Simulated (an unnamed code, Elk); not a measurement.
## Deep levels in CdS

```
Cd S
1.0
     4.13480    0.00000    0.00000
    -2.06740    3.58084    0.00000
     0.00000    0.00000    6.74900
Cd S
2 2
Direct
  0.33333 0.66667 0.00000
  0.66667 0.33333 0.50000
  0.33333 0.66667 0.38500
  0.66667 0.33333 0.88500
```

Atom numbers follow the list: Cd1, Cd2, S3, S4.

The cell is COD entry 9008862, as deposited and not checked against the literature; nothing was relaxed. It differs from other determinations.

These are results of Elk 11.2.3 with local patches, DFT, PBE, all-electron APW+lo, Dirac cores, scalar-relativistic bands, not measurements.

Numerical set-up: a Γ-centred 7×7×4 k mesh, Fermi–Dirac smearing of 0.0272 eV, R·Kmax = 8 on the mean sphere radius, lmax = 10, no spin polarisation; local orbitals for empty d or f shells were added to the species files; the unnamed code's LAPW agrees with Elk's plain run of this crystal within 0.15 eV in the gap (where the two part, Elk's levels and gaps are left out).

Levels are Kohn–Sham eigenvalues in eV below the valence-band top. Cores are solved by the Dirac equation on point nuclei, without Breit or QED terms; the bands are scalar-relativistic. These are initial-state values: measured binding energies are usually larger (except deep s levels of the heaviest atoms), while splittings and shifts carry over better.

Cd1 (sphere radius 2.36 bohr, 46.13 e inside): 1s 26505.5, 2s 3930.2, 2p1/2 3658.4, 2p3/2 3465.9, 3s 728.83, 3p1/2 619.93, 3p3/2 585.55, 3d3/2 392.90, 3d5/2 385.92, 4s 101.29
S3 (sphere radius 2.00 bohr, 13.90 e inside): 1s 2398.4, 2s 204.47, 2p1/2 150.09, 2p3/2 148.83

Q: What are the spin–orbit splittings of the core shells of Cd1?

A: 2p 192.5 eV, 3p 34.4 eV, 3d 7.0 eV.

Shifts from these values (positive: deeper below the valence-band top) under changes of the run:

```
               change  Cd1 1s (eV)  Cd1 4s (eV)  S3 1s (eV)  S3 2p3/2 (eV)
volume scaled by 0.96        +0.07        +0.09       +0.05          +0.07
volume scaled by 0.99        +0.01        +0.02       +0.01          +0.02
volume scaled by 1.02        -0.03        -0.04       -0.02          -0.03
volume scaled by 1.06        -0.07        -0.09       -0.07          -0.09
volume scaled by 0.94        +0.10        +0.14       +0.09          +0.12
volume scaled by 0.98        +0.03        +0.04       +0.03          +0.04
volume scaled by 1.01        -0.01        -0.02       -0.01          -0.02
volume scaled by 1.04        -0.05        -0.07       -0.05          -0.06
```

Wall times with 4 atoms in the input: unnamed code, 99 s, on one thread of Arm Neoverse N1 or Arm Neoverse V1 (where recorded). Some hosts were shared, so the times are rough. The unnamed code was a development build.
